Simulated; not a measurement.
Input and command of a calculation (plane waves; scalar-relativistic PAW potentials unless the input names others):

```yaml
crystal:
  lattice:
    - [4.0192501416, 0.0, 0.0]
    - [0.0, 4.0192501416, 0.0]
    - [0.0, 0.0, 4.0192501416]
  atoms:
    - { symbol: Ba, position: [0.5, 0.4853450288, 0.4853450288] }
    - { symbol: Ti, position: [0.0, 0.0, 0.0] }
    - { symbol: O, position: [0.5, 0.0, 0.0] }
    - { symbol: O, position: [0.0, 0.5, 0.0] }
    - { symbol: O, position: [0.0, 0.0, 0.5] }
basis:
  ecutwfc: 420
kpoints:
  mp_grid: { grid: [8, 8, 8] }
hamiltonian:
  xc: pbe
scf:
  OCCUPATIONS: { method: gaussian, width: 0.05 }
  max_iter: 50
output:
  forces: true
  eigenvalues: true
  stress: true
```

```bash
dft run input.yaml --threads 1 --pin off --max-ram 2560MiB --backend cpu --events-out ev --progress --plain --runs-dir out
```

**Question.** What will the program do with this input?

**Answer.** The program refuses it, because of a misspelt key (the key scf.occupations typed as OCCUPATIONS). With the key spelt rightly it is accepted.

Abridged log:
```
Error: YAML parse error: error: line 19 column 3: unknown field `OCCUPATIONS`, expected one of max_iter, algorithm, n_extra_bands, self_checks, convergence, lower_state_search, omitted_lower_state_checks, lower_solution_reach, mixing, occupations, eigensolver, initial_density, exx
  --> <input>:19:3
   |
17 |   xc: pbe
18 | scf:
19 |   OCCUPATIONS: { method: gaussian, width: 0.05 }
   |   ^ unknown field `OCCUPATIONS`, expected one of max_iter, algorithm, n_extra_bands, self_checks, convergence, lower_state_search, omitted_lower_state_checks, lower_solution_reach, mixing, occupations, eigensolver, initial_density, exx
20 |   max_iter: 50
21 | output:
   |
```